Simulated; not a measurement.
Crystal: CdCu2GeSe4.

```
CELL_PARAMETERS angstrom
-2.87410 2.87410 5.52665
2.87410 -2.87410 5.52665
2.87410 2.87410 -5.52665
ATOMIC_POSITIONS crystal
Cd 0.00000 0.00000 0.00000
Se 0.13680 0.59580 0.00000
Se 0.86320 0.86320 0.45900
Se 0.59580 0.13680 0.00000
Se 0.40420 0.40420 0.54100
Ge 0.50000 0.50000 0.00000
Cu 0.75000 0.25000 0.50000
Cu 0.25000 0.75000 0.50000
```

```yaml
Program: an electronic-structure code
Task: relaxation of cell and atoms
Functional: PBEsol
Potentials_or_basis: built-in PAW
Cutoff: "420 eV (not typed: the program's choice for these potentials)"
k_mesh: 7 × 7 × 7
Occupations: fermi-dirac, width 0.05 eV
Spin: no spin polarisation
```

At the start: volume 22.83 Å³/atom.

Where does the relaxation end?

It ends after 4 steps and the volume is 22.62 Å³/atom (-0.9 %); space group I-42m (No. 121, to 0.05 Å).

The path:
```
step  energy change (eV)  largest force (eV/Å)  volume (Å³)
   1              0.0000                0.4726       182.61
   2             -0.0406                0.1326       181.60
   3             -0.0445                0.0103       180.92
   4             -0.0441                0.0104       180.92
```

Final structure:
```
Cd Se Ge Cu
1.0
    -2.86414    2.86414    5.51369
     2.86414   -2.86414    5.51369
     2.86414    2.86414   -5.51369
Cd Se Ge Cu
1 4 1 2
Direct
  0.00000 0.00000 0.00000
  0.13030 0.59559 0.00000
  0.86970 0.86970 0.46529
  0.59559 0.13030 0.00000
  0.40441 0.40441 0.53471
  0.50000 0.50000 0.00000
  0.75000 0.25000 0.50000
  0.25000 0.75000 0.50000
```

Caveat: the plane-wave basis is chosen anew once the cell has moved, so the energies of steps on either side of that aren't comparable; the run has no spin polarisation; the PAW data sets come from PBE, with cores solved anew for the run's functional, which leaves a small shift of forces and pressure.

Time and hardware: the PBEsol cell relaxation behind this (8 atoms in its input) took 75 s (wall time) on 4 threads of Arm Neoverse V2, with a peak memory of 0.96 GiB. The command was `dft run input.yaml --threads 4 --pin off --max-ram 11264MiB --backend cpu --events-out ev --progress --plain --runs-dir out`. The host was shared, and the program was a development build.
